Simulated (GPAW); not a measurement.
**BP: energy-loss spectrum with LDA**

Crystal: BP.

```
P B
1.0
     3.13272    0.00000    0.00000
    -1.50563    2.80558    0.00000
    -1.54087   -0.89702    2.65821
P B
1 1
Cartesian
  0.0343 0.0286 1.9937
  0.0000 0.0000 0.0000
```

The cell isn't the ideal one: cell strained at random at fixed volume.

- Program: GPAW 26.7.0
- Task: energy-loss spectrum
- Functional: LDA
- Potentials or basis: the program's PAW data sets (release 1.2.1) made for this functional
- Cutoff: 600 eV
- Basis: pw
- k mesh: 9 × 8 × 8
- Occupations: fermi-dirac, width 0.001 eV
- Spin: no spin polarisation
- Kernel: RPA
- Eta: 0.3 eV
- Response ecut: 70 eV
- Domega0: 0.1 eV
- Maxiter: 150
- Response k mesh: 10 × 9 × 9
- Omega2: 10 eV
- Response bands: 60
- Q points: [[0.2, 0.0, 0.0], [0.5, 0.0, 0.0]]

```yaml
Band_gap_on_the_k_mesh: 0.89 eV, indirect (least direct gap 2.75 eV)
```

It took 14 min on 1 thread of Arm Neoverse V1, on a shared host, peak memory 0.74 GiB.

Caveat: the highest transitions drop out of the frequency grid; an odd mesh through Γ misses points on the zone boundary, where band edges often lie.
